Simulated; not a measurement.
Crystal: GaAs.

```
As Ga
1.0
     3.99359    0.00000    0.00000
    -1.99680    3.45855    0.00000
     0.00000    0.00000    6.58611
As Ga
2 2
Direct
  0.66667 0.33333 0.87402
  0.33333 0.66667 0.37402
  0.66667 0.33333 0.49998
  0.33333 0.66667 0.99998
```

Measurements of this composition are mostly on another form, of space group No. 216.

- Program: an electronic-structure code
- Task: relaxation of cell and atoms
- Functional: r2SCAN-PBE
- Potentials or basis: all-electron LAPW, scalar-relativistic
- Basis error allowed: 0.0005 eV/atom
- k mesh: 8 × 8 × 4
- Occupations: methfessel-paxton, width 0.05 eV
- Spin: collinear spin, antiferromagnetic start
- Starting moments: [0.5, -0.5, 0.0, 0.0] μB

At the start: volume 22.74 Å³/atom.

Problem. Where does the relaxation end?

Solution. Over 4 steps the energy falls by 2.5 meV/atom and the volume is 22.27 Å³/atom (-2.1 %); space group P6_3mc (No. 186, to 0.05 Å); moment 0.00 μB per cell.

The path:
```
step  energy change (eV)  largest force (eV/Å)  volume (Å³)
   1              0.0000                0.0088        90.97
   2             -0.0098                0.0048        89.14
   3             -0.0098                0.0023        89.07
   4             -0.0098                0.0023        89.07
```

Final structure:
```yaml
crystal:
  lattice:
    - [3.96560, 0.00000, 0.00000]
    - [-1.98280, 3.43431, 0.00000]
    - [0.00000, 0.00000, 6.53980]
  atoms:
    - { symbol: As, position: [0.66667, 0.33333, 0.87387] }
    - { symbol: As, position: [0.33333, 0.66667, 0.37387] }
    - { symbol: Ga, position: [0.66667, 0.33333, 0.50013] }
    - { symbol: Ga, position: [0.33333, 0.66667, 0.00013] }
```

Caveat: the starting moments weren't kept.

Time and hardware: the r2SCAN-PBE cell relaxation behind this (4 atoms in its input) needed 4.5 min on 2 threads of Intel Xeon Platinum 8488C (Sapphire Rapids), with a peak memory of 1.3 GiB. Launch command: `dft run input.yaml --threads 2 --pin off --max-ram 6144MiB --backend cpu --events-out ev --progress --plain --runs-dir out`. The host was shared with other jobs. The program was a development build.
